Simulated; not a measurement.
SnAu (Yuanjiangite):

```
Au Sn
1.0
     4.31400    0.00000    0.00000
    -2.15700    3.73603    0.00000
     0.00000    0.00000    5.51200
Au Sn
2 2
Direct
  0.00000 0.00000 0.50000
  0.00000 0.00000 0.00000
  0.66667 0.33333 0.75000
  0.33333 0.66667 0.25000
```

- Program: an electronic-structure code
- Task: relaxation of cell and atoms
- Functional: BLYP
- Dispersion: D3(BJ)
- Potentials or basis: built-in PAW
- Cutoff: 420 eV (not typed: the program's choice for these potentials)
- k mesh: 7 × 7 × 5
- Occupations: fermi-dirac, width 0.05 eV
- Spin: no spin polarisation

At the start: volume 22.21 Å³/atom.

Problem. Where does the relaxation end?

Solution. It ends after 7 steps and the volume is 23.40 Å³/atom (+5.4 %); space group P6_3/mmc (No. 194, to 0.05 Å).

The path:
```csv
step,energy change (eV),largest force (eV/Å),volume (Å³)
1,0.0000,0.0000,88.84
2,-0.0418,0.0000,97.58
3,-0.0797,0.0000,94.07
4,-0.0804,0.0000,93.58
5,-0.0819,0.0000,93.58
6,-0.0819,0.0000,93.61
7,-0.0819,0.0000,93.61
```

Final structure:
```cif
data_structure
_symmetry_space_group_name_H-M 'P 1'
_symmetry_Int_Tables_number 1
_cell_length_a 4.3524
_cell_length_b 4.3524
_cell_length_c 5.7059
_cell_angle_alpha 90.000
_cell_angle_beta 90.000
_cell_angle_gamma 120.000
_cell_volume 93.61
loop_
_atom_site_label
_atom_site_type_symbol
_atom_site_fract_x
_atom_site_fract_y
_atom_site_fract_z
_atom_site_occupancy
Au1 Au 0.00000 0.00000 0.50000 1
Au2 Au 0.00000 0.00000 0.00000 1
Sn1 Sn 0.66667 0.33333 0.75000 1
Sn2 Sn 0.33333 0.66667 0.25000 1
```

Caveat: the plane-wave basis is chosen anew once the cell has moved, so the energies of steps on either side of that aren't comparable; the PAW data sets come from PBE, with cores solved anew for the run's functional, which leaves a small shift of forces and pressure.

The BLYP+D3(BJ) cell relaxation behind this (4 atoms in its input) took 11 s on 2 threads of AMD EPYC 7R43 (Zen 3), with a peak memory of 0.46 GiB. The command was `dft run input.yaml --threads 2 --pin off --max-ram 5632MiB --backend cpu --events-out ev --progress --plain --runs-dir out`. The host was shared with other jobs. The program was a development build.
